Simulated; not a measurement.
# YTe (Fm-3m): convergence with k mesh

Aim: find how far k mesh must go before the results for YTe settle, at PBE. This setting moves, with any that are tied to it; all else stays.

Program: an electronic-structure code. These are calculated values, not measurements. Logs are shortened: lines on timing, memory, paths and dates and some standing lists are left out, and cuts for length are marked.

## 1. The structure

It takes space group Fm-3m (No. 225, cubic). Conventional cell: a = 6.080 Å, b = 6.080 Å, c = 6.080 Å, α = 90.00°, β = 90.00°, γ = 90.00°. Around Te (site symmetry m-3m) lie 6 Y at 3.04 Å. Y (site symmetry m-3m) has 6 Te at 3.04 Å as nearest neighbours.

## 2. With k mesh 2 × 2 × 2

input.yaml reads:

```yaml
crystal:
  lattice:
    - [0.0, 3.04, 3.04]
    - [3.04, 0.0, 3.04]
    - [3.04, 3.04, 0.0]
  atoms:
    - { symbol: Te, position: [0.0, 0.0, 0.0] }
    - { symbol: "Y", position: [0.5, 0.5, 0.5] }
hamiltonian:
  xc: pbe
  pseudopotentials: { kind: paw }
kpoints:
  mp_grid: { grid: [2, 2, 2] }
scf:
  occupations: { method: fermi_dirac, width: 0.1 }
output:
  forces: true
  stress: true
  eigenvalues: true
```

Potentials or basis: built-in PAW.

Started as:

```bash
> dft run input.yaml --threads 2 --pin off --max-ram 5632MiB --backend cpu --events-out ev --progress --plain --runs-dir out
```

Run time: 0.28 s. Hardware: 2 threads of AMD EPYC 9R45 (Zen 5), shared host; peak memory 0.32 GiB.

What came out:

```
Free energy            : -10831.0340 eV
Pressure               : 5.2 GPa
Band gap on the k mesh : none (metal or under the smearing width)
```

## 3. With k mesh 3 × 3 × 3

Edit input.yaml of step 2 so:

```diff
@@ -12,3 +12,3 @@
 kpoints:
-  mp_grid: { grid: [2, 2, 2] }
+  mp_grid: { grid: [3, 3, 3] }
 scf:
```

Potentials or basis: built-in PAW.

Started as:

```bash
> dft run input.yaml --threads 2 --pin off --max-ram 5632MiB --backend cpu --events-out ev --progress --plain --runs-dir out
```

Run time: 0.27 s. Hardware: 2 threads of AMD EPYC 9R45 (Zen 5), shared host; peak memory 0.35 GiB.

What came out:

```
Free energy            : -10831.2164 eV
Pressure               : 3.5 GPa
Band gap on the k mesh : none (metal or under the smearing width)
```

## 4. With k mesh 4 × 4 × 4

Edit input.yaml of step 3 so:

```diff
@@ -12,3 +12,3 @@
 kpoints:
-  mp_grid: { grid: [3, 3, 3] }
+  mp_grid: { grid: [4, 4, 4] }
 scf:
```

Started as:

```bash
> dft run input.yaml --threads 2 --pin off --max-ram 5632MiB --backend cpu --events-out ev --progress --plain --runs-dir out
```

Run time: 0.29 s. Hardware: 2 threads of AMD EPYC 9R45 (Zen 5), shared host; peak memory 0.36 GiB.

What came out:

```
Free energy            : -10831.2852 eV
Pressure               : 3.0 GPa
Band gap on the k mesh : none (metal or under the smearing width)
```

## 5. With k mesh 6 × 6 × 6

Edit input.yaml of step 4 so:

```diff
@@ -12,3 +12,3 @@
 kpoints:
-  mp_grid: { grid: [4, 4, 4] }
+  mp_grid: { grid: [6, 6, 6] }
 scf:
```

Started as:

```bash
> dft run input.yaml --threads 2 --pin off --max-ram 5632MiB --backend cpu --events-out ev --progress --plain --runs-dir out
```

Wall time 0.36 s (2 threads of AMD EPYC 9R45 (Zen 5), shared host); peak memory 0.37 GiB.

What came out:

* Free energy: -10831.2688 eV
* Pressure: 3.0 GPa
* Band gap on the k mesh: none (metal or under the smearing width)

## 6. With k mesh 7 × 7 × 7

Edit input.yaml of step 5 so:

```diff
@@ -12,3 +12,3 @@
 kpoints:
-  mp_grid: { grid: [6, 6, 6] }
+  mp_grid: { grid: [7, 7, 7] }
 scf:
```

Potentials or basis: built-in PAW.

Started as:

```bash
> dft run input.yaml --threads 2 --pin off --max-ram 5632MiB --backend cpu --events-out ev --progress --plain --runs-dir out
```

It took 0.41 s on 2 threads of AMD EPYC 9R45 (Zen 5), shared host; peak memory 0.37 GiB.

It converged, with:

* Free energy: -10831.2630 eV
* Pressure: 3.0 GPa
* Band gap on the k mesh: none (metal or under the smearing width)

## 7. With k mesh 9 × 9 × 9

Edit input.yaml of step 6 so:

```diff
@@ -12,3 +12,3 @@
 kpoints:
-  mp_grid: { grid: [7, 7, 7] }
+  mp_grid: { grid: [9, 9, 9] }
 scf:
```

Started as:

```bash
> dft run input.yaml --threads 2 --pin off --max-ram 5632MiB --backend cpu --events-out ev --progress --plain --runs-dir out
```

Run time: 0.59 s. Hardware: 2 threads of AMD EPYC 9R45 (Zen 5), shared host; peak memory 0.4 GiB.

Results (log left out):

```
Free energy            : -10831.2684 eV
Pressure               : 3.0 GPa
Band gap on the k mesh : none (metal or under the smearing width)
```

## 8. With k mesh 10 × 10 × 10

Edit input.yaml of step 7 so:

```diff
@@ -12,3 +12,3 @@
 kpoints:
-  mp_grid: { grid: [9, 9, 9] }
+  mp_grid: { grid: [10, 10, 10] }
 scf:
```

Started as:

```bash
> dft run input.yaml --threads 2 --pin off --max-ram 5632MiB --backend cpu --events-out ev --progress --plain --runs-dir out
```

Wall time 0.65 s (2 threads of AMD EPYC 9R45 (Zen 5), shared host); peak memory 0.41 GiB.

It converged, with:

```
Free energy            : -10831.2638 eV
Pressure               : 3.0 GPa
Band gap on the k mesh : none (metal or under the smearing width)
```

## 9. With k mesh 12 × 12 × 12

Edit input.yaml of step 8 so:

```diff
@@ -12,3 +12,3 @@
 kpoints:
-  mp_grid: { grid: [10, 10, 10] }
+  mp_grid: { grid: [12, 12, 12] }
 scf:
```

Potentials or basis: built-in PAW.

Started as:

```bash
> dft run input.yaml --threads 2 --pin off --max-ram 5632MiB --backend cpu --events-out ev --progress --plain --runs-dir out
```

What it wrote:

```text
Warning: RAYON_NUM_THREADS=2 ignored (pool sized by the plan → 2); use --threads N
Engine: dft, x86_64-unknown-linux-gnu
Pseudopotentials: kind: paw
Pseudopotential: Te, paw, valence charge 16, recommended cutoff 420 eV (normal), Te.paw
Pseudopotential: Y, paw, valence charge 11, recommended cutoff 420 eV (normal), Y.paw
Functional definition: PBE
  parameter kappa = 0.804
  parameter beta = 0.06672455060314922
  exchange = pbe_x(kappa = kappa, mu = beta*pi^2/3)
  correlation = pbe_c(beta = beta)
Crystal: 2 atoms, lattice volume = 56.189 Å³
Basis set: ecut = 420 eV, 1067 PW (Γ), exchange–correlation on 60×60×60 points (8 copies of the dense FFT grid, shifted against one another)
Bands: 18, of which v1, the nominal top of the filled ones, is band 14 counted from 1 (13 counted from 0)
Symmetry: 48 space group operations
Space group: Fm-3m (ITA 225), of the structure as read, at distance tolerance 3.8e-5 Å
k-points: 72 of 1728
Non-local potential: Te, projectors of the file, l = 0: 2, l = 1: 2, l = 2: 2, l = 3: 2
Non-local potential: Y, projectors of the file, l = 0: 3, l = 1: 2, l = 2: 2, l = 3: 1
PAW form: soft (Blöchl's): semilocal exchange-correlation on the pseudo side does not see the compensation charge
PAW one-centre angular grid: Te, 590 points (default); XC on 64 Gauss nodes
PAW one-centre angular grid: Y, 590 points (default); XC on 64 Gauss nodes
Initial density: superposition of atomic densities (neutral atoms: chi_scale 0, normalization atom), corrected by the library's trained network
Initial wavefunctions: pseudopotential atomic-orbital guess
Functional: x = pbe(κ = 0.804, μ = 0.2195149727645171), c = pbe(β = 0.06672455060314922)
SCF iter   1: F=—  HF=-10831.266832 eV  |F-HF|=—  |Δ(HF+E_count)|=         —  Δρ=1.04e-3  dr2=8.04e-4  ethr=1.77e-3  ⟨swp⟩=6.1  Hψ=14797  notcnv=0
automatic band count: the SCF goes on with 22 bands, as 18 were too few: the levels above may hold too much charge
preconditioner: auto → Kerker (q_TF=auto, 2.415 Å⁻¹)  [metal: Δε(μ)=0.101 eV  Ē_g=9.794 eV  σ=0.100 eV  W_gap=0.24  n_scr=14 (ndim 8)  ℏωp=14.9 eV  f_vac=0.000  D(μ)=1.02/eV (n_scr^D=8)]
SCF iter   2: F=—  HF=-10831.265922 eV  |F-HF|=—  |Δ(HF+E_count)|=   9.10e-4  Δρ=7.82e-4  dr2=5.89e-4  ethr=2.98e-6  ⟨swp⟩=2.2  Hψ=3133  notcnv=0
SCF iter   3: F=—  HF=-10831.265853 eV  |F-HF|=—  |Δ(HF+E_count)|=   6.95e-5  Δρ=3.31e-4  dr2=9.75e-5  ethr=2.18e-6  ⟨swp⟩=3.0  Hψ=2501  notcnv=0
SCF iter   4: F=—  HF=-10831.265857 eV  |F-HF|=—  |Δ(HF+E_count)|=   4.60e-6  Δρ=1.79e-4  dr2=1.82e-5  ethr=3.61e-7  ⟨swp⟩=2.0  Hψ=1875  notcnv=0
SCF iter   5: F=—  HF=-10831.265845 eV  |F-HF|=—  |Δ(HF+E_count)|=   1.20e-5  Δρ=4.06e-5  dr2=8.76e-7  ethr=6.73e-8  ⟨swp⟩=2.0  Hψ=2434  notcnv=0
SCF iter   6: F=-10831.265845 eV  HF=-10831.265845 eV  |F-HF|=4.94e-9  |Δ(HF+E_count)|=   1.65e-7  Δρ=3.62e-6  dr2=5.58e-9  ethr=3.70e-10  ⟨swp⟩=5.4  Hψ=6779  notcnv=0
SCF 1 converged in 6 iterations: F = -10831.265845 eV  dr2 = 5.58e-9
SCF converged after 6 iterations
Free energy (F): -10831.265845 eV
Harris-Foulkes:  -10831.265845 eV  (|F-HF|=4.94e-9)
Internal energy: -10831.230736 eV  (E = F + TS)
E sigma→0 (E₀):  -10831.248291 eV
Entropy (-TS):   -0.035109 eV (-17.555 meV/atom)
Fermi energy:    12.465537 eV
--- Per-component energies (eV) ---
  E_band       = -324.625398
  E_kinetic    = 489.181040
  E_local      = -1729.231521  (includes V_loc(G=0)·N_el)
  E_nonlocal   = -259.739448
  E_hartree    = 957.943437
  E_xc         = -299.614507
  E_vxc        = -306.062605  (∫ρ·V_xc dr)
  E_paw        = -7488.684975  (= ΣΔE_a)
  E_vpaw       = -434.659415  (= ΣTr[D̂ρ^β])
  E_aug_tail   = -0.000182  (compensation charges beyond the density's cutoff)
  E_ewald      = -2501.084580
  E_smearing   = -0.035109  (= −TS)
  E_closure    = 0.000000  (closes the sum)
  Σ components = -10831.265845   (vs F -10831.265845, Δ=0.00e0)
--- Forces (eV/Å), atoms counted from 1 ---
  atom   1  Te    -0.00000000     0.00000000    -0.00000000
  atom   2  Y      0.00000000    -0.00000000    -0.00000000
  max |Σ_I F_I| component: 3.23e-29 eV/Å
--- Stress (GPa, compression-positive) ---
        3.012783       0.000000      -0.000000
       -0.000000       3.012783       0.000000
        0.000000       0.000000       3.012783
  P = ⅓ Tr σ = 3.0128 GPa (30.128 kbar)
--- Band table (eV; the first three rows and the last of 72) ---
  k-point 0: bands = ["-31.2980", "-25.4321", "-25.4321", "-25.4038", "-25.4038", "-25.4038", "-11.3017", "-11.3017", "-11.3017", "-0.8409", "10.2411", "10.2411", "10.2411", "12.1863", "12.1863", "12.1863", "12.7996", "12.7996", "14.0222", "17.6909", "22.9662", "22.9662"]
  k-point 1: bands = ["-31.2975", "-25.4321", "-25.4321", "-25.4037", "-25.4037", "-25.4037", "-11.3118", "-11.3018", "-11.3018", "-0.7771", "9.7093", "9.9746", "9.9746", "12.3091", "12.3091", "12.3337", "13.1502", "13.1502", "14.4631", "17.9348", "21.6534", "22.1589"]
  k-point 2: bands = ["-31.2963", "-25.4323", "-25.4323", "-25.4036", "-25.4035", "-25.4035", "-11.3392", "-11.3023", "-11.3023", "-0.5957", "8.7049", "9.4588", "9.4588", "12.4942", "12.5873", "12.5873", "13.9950", "13.9950", "15.4656", "18.4896", "20.5395", "21.0815"]
  k-point 71: bands = ["-31.2900", "-25.4321", "-25.4295", "-25.4030", "-25.4030", "-25.4015", "-11.3780", "-11.3780", "-11.3480", "0.1745", "7.7732", "7.7732", "7.8391", "13.2620", "13.2620", "13.9694", "15.0461", "15.1307", "18.6093", "18.9831", "19.4396", "19.4396"]
```

Run time: 0.88 s. Hardware: 2 threads of AMD EPYC 9R45 (Zen 5), shared host; peak memory 0.43 GiB.

Results:

```yaml
Free_energy: -10831.2658 eV
Pressure: 3.0 GPa
Band_gap_on_the_k_mesh: none (metal or under the smearing width)
```

## 10. Summary

```
      k mesh  energy less the tightest run, at zero smearing (meV/atom)  pressure (GPa)  SCF cycles  CPU time (s)  peak memory (GiB)
   2 × 2 × 2                                                     119.17            5.24           7          0.37               0.32
   3 × 3 × 3                                                      33.64            3.54           7          0.38               0.35
   4 × 4 × 4                                                      -8.68            3.05           6          0.43               0.36
   6 × 6 × 6                                                      -1.39            3.02           6          0.57               0.37
   7 × 7 × 7                                                       2.08            3.02           6          0.67               0.37
   9 × 9 × 9                                                      -1.77            3.00           6             1                0.4
10 × 10 × 10                                                       1.80            3.02           6           1.1               0.41
12 × 12 × 12                                                       0.00            3.01           6           1.6               0.43
```

Against the tightest run, the pressure stays within 0.1 GPa from 4 × 4 × 4 on. Not settled before the last step: the energy (to 1 meV/atom). Meshes of other sizes hit other points, so gaps and Fermi surfaces needn't settle smoothly. The tightest run that finished is the yardstick and may itself not be fully converged.
